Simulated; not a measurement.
Input and command of a calculation (plane waves; scalar-relativistic PAW potentials unless the input names others):

```yaml
crystal:
  lattice:
    - [-1.9077740733, 1.9077740733, 4.2769968076]
    - [1.9077740733, -1.9077740733, 4.2769968076]
    - [1.9077740733, 1.9077740733, -4.2769968076]
  atoms:
    - { symbol: Ti, position: [0.0, 0.0, 0.0] }
    - { symbol: Al, position: [0.505845223, 0.505845223, 0.0] }
    - { symbol: Al, position: [0.75, 0.25, 0.5] }
    - { symbol: Al, position: [0.25, 0.75, 0.5] }
basis:
  ecutwfc: 420
kpoints:
  mp_grid: { grid: [1, 1, 1] }
hamiltonian:
  xc: pbesol
scf:
  occupations: { method: gaussian, width: 0.15 }
  max_iter: 100
output:
  forces: true
  eigenvalues: true
  stress: true
```

```bash
dft run input.yaml --threads 1 --pin off --max-ram 2560MiB --backend cpu --events-out ev --progress --plain --runs-dir out
```

Abridged log:
```
Basis set: ecut = 420 eV, 1203 PW (Γ), exchange–correlation on 72×72×72 points (8 copies of the dense FFT grid, shifted against one another)
Bands: 15, of which v1, the nominal top of the filled ones, is band 11 counted from 1 (10 counted from 0)
Symmetry: 8 space group operations
k-points: 1
SCF iter   1: F=—  HF=-4042.707715 eV  |F-HF|=—  |Δ(HF+E_count)|=         —  Δρ=6.91e-2  dr2=5.29e0  ethr=1.77e-3  ⟨swp⟩=5.0  Hψ=75  notcnv=0
SCF iter   2: F=—  HF=-4042.563921 eV  |F-HF|=—  |Δ(HF+E_count)|=   1.44e-1  Δρ=7.29e-2  dr2=4.12e0  ethr=1.77e-3  ⟨swp⟩=4.0  Hψ=40  notcnv=0
SCF iter   3: F=—  HF=-4041.984106 eV  |F-HF|=—  |Δ(HF+E_count)|=   5.80e-1  Δρ=1.85e-2  dr2=2.41e-1  ethr=1.77e-3  ⟨swp⟩=2.0  Hψ=36  notcnv=0
SCF iter   4: F=—  HF=-4041.964313 eV  |F-HF|=—  |Δ(HF+E_count)|=   1.98e-2  Δρ=2.23e-2  dr2=3.19e-1  ethr=1.15e-3  ⟨swp⟩=2.0  Hψ=25  notcnv=0
SCF iter   5: F=—  HF=-4041.947578 eV  |F-HF|=—  |Δ(HF+E_count)|=   1.67e-2  Δρ=4.08e-3  dr2=4.38e-3  ethr=1.15e-3  ⟨swp⟩=1.0  Hψ=23  notcnv=0
SCF iter   6: F=—  HF=-4041.949397 eV  |F-HF|=—  |Δ(HF+E_count)|=   1.82e-3  Δρ=8.36e-3  dr2=5.20e-2  ethr=2.09e-5  ⟨swp⟩=2.0  Hψ=20  notcnv=0
SCF iter   7: F=—  HF=-4041.947142 eV  |F-HF|=—  |Δ(HF+E_count)|=   2.25e-3  Δρ=2.39e-3  dr2=3.63e-3  ethr=2.09e-5  ⟨swp⟩=2.0  Hψ=18  notcnv=0
SCF iter   8: F=—  HF=-4041.946939 eV  |F-HF|=—  |Δ(HF+E_count)|=   2.03e-4  Δρ=9.36e-4  dr2=6.44e-4  ethr=1.73e-5  ⟨swp⟩=1.0  Hψ=15  notcnv=0
SCF iter   9: F=—  HF=-4041.946906 eV  |F-HF|=—  |Δ(HF+E_count)|=   3.23e-5  Δρ=1.35e-4  dr2=2.25e-5  ethr=3.07e-6  ⟨swp⟩=1.0  Hψ=15  notcnv=0
SCF iter  10: F=—  HF=-4041.946909 eV  |F-HF|=—  |Δ(HF+E_count)|=   2.33e-6  Δρ=7.85e-5  dr2=5.75e-6  ethr=1.07e-7  ⟨swp⟩=2.0  Hψ=16  notcnv=0
SCF iter  11: F=—  HF=-4041.946908 eV  |F-HF|=—  |Δ(HF+E_count)|=   2.92e-7  Δρ=1.99e-5  dr2=3.53e-7  ethr=2.74e-8  ⟨swp⟩=1.0  Hψ=15  notcnv=0
SCF iter  12: F=-4041.946908 eV  HF=-4041.946908 eV  |F-HF|=2.04e-9  |Δ(HF+E_count)|=   1.34e-8  Δρ=2.08e-6  dr2=2.86e-9  ethr=4.76e-10  ⟨swp⟩=3.0  Hψ=45  notcnv=0
SCF 1 converged in 12 iterations: F = -4041.946908 eV  dr2 = 2.86e-9
SCF converged after 12 iterations
Free energy (F): -4041.946908 eV
Harris-Foulkes:  -4041.946908 eV  (|F-HF|=2.04e-9)
Internal energy: -4041.791728 eV  (E = F + TS)
E sigma→0 (E₀):  -4041.869318 eV
Entropy (-TS):   -0.155180 eV (-38.795 meV/atom)
Fermi energy:    11.419333 eV
--- Forces (eV/Å), atoms counted from 1 ---
  atom   1  Ti     0.00000000     0.00000000     0.12404167
  atom   2  Al     0.00000000     0.00000000    -0.04289716
  atom   3  Al     0.00000000     0.00000000    -0.04057847
  atom   4  Al     0.00000000     0.00000000    -0.04057847
--- Stress (GPa, compression-positive) ---
      -13.210723       0.000000       0.000000
        0.000000     -13.210723       0.000000
        0.000000       0.000000      20.475151
  P = ⅓ Tr σ = -1.9821 GPa (-19.821 kbar)
```

Question: What should be changed?

Answer: The fault is one k-point for a small cell (kpoints.mp_grid.grid: [18, 18, 18] → [1, 1, 1], the first being the value of the sound run). Setting it back cures it. The run converged all the same, with an energy at zero smearing 1.8 eV/atom above the reference's, pressure -1.98 GPa, largest force 0.124 eV/Å, no gap on the mesh, so convergence alone doesn't show that an input is right. A reference run from the same start on usual settings converged with pressure 0.05 GPa, largest force 0.210 eV/Å, no gap on the mesh.

It took 0.56 s on 1 thread of Intel(R) Xeon(R) 6975P-C (Granite Rapids), with other jobs on the host, peak memory 0.35 GiB.